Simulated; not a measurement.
LiHg, one cell by several methods

```
CELL_PARAMETERS angstrom
3.26832 0.00000 0.00000
0.00000 3.26832 0.00000
0.00000 0.00000 3.30133
ATOMIC_POSITIONS crystal
Li 0.50000 0.50000 0.50000
Hg 0.00000 0.00000 0.00000
```

Atom numbers follow the list: Li1, Hg2.

The cell is the one relaxed in the Materials Project (mp-2012), not relaxed further here; entries there can be hypothetical. The listed cell was then made from it by scaling, straining or moving an atom.

Spin–orbit coupling is left out, though it moves levels of the heavy atoms by tenths of an eV or more.

Methods: DFT, r2SCAN, PAW with the program's default frozen-core files, scalar-relativistic; DFT, r2SCAN, all-electron PAW with datasets made for the crystal, scalar-relativistic; DFT, r2SCAN, all-electron LAPW, scalar-relativistic.

For PAW: a Γ-centred 10×10×10 k mesh, Fermi–Dirac smearing of 0.05 eV, cutoff 500 eV, no spin polarisation; the PAW files were made with PBE, and the program remakes their frozen cores for this functional. The crystal-made all-electron datasets (AE datasets) take a cutoff of 260 eV at this cell. LAPW targets a basis error of 0.25 meV/atom. The runs share mesh, smearing and spin set-up. Plane-wave (PAW) pressures include the program's estimate of the Pulay term.

Stress and pressure are positive in compression.

The change that made this cell: x and y strained by -1 %, z held.

Spin–orbit coupling is left out, which moves gradients at and beside heavy atoms by some per cent and at worst by a factor of two.

In a metal, gradients converge slowly with the k mesh: the values move by tens of per cent from one mesh to another, at times in sign, so only the comparison on one mesh counts.

```tsv
quantity	PAW	AE datasets	LAPW
pressure (GPa)	0.32	0.33	0.33
stress xx (GPa)	0.49	0.50	0.50
stress zz (GPa)	-0.02	-0.01	-0.01
field gradient Vzz at Hg2 (10²¹ V/m²)	0.82	0.80	–
```

PAW's pressure differs from the LAPW value by about 0.01 GPa or less. Datasets made for the crystal and LAPW share parts of one code, so their agreement isn't an independent check.

Timing: 3 timed runs behind this (inputs of 2 atoms) needed 11 to 25 s of wall time each, on one thread (processor not recorded). The program was a development build.
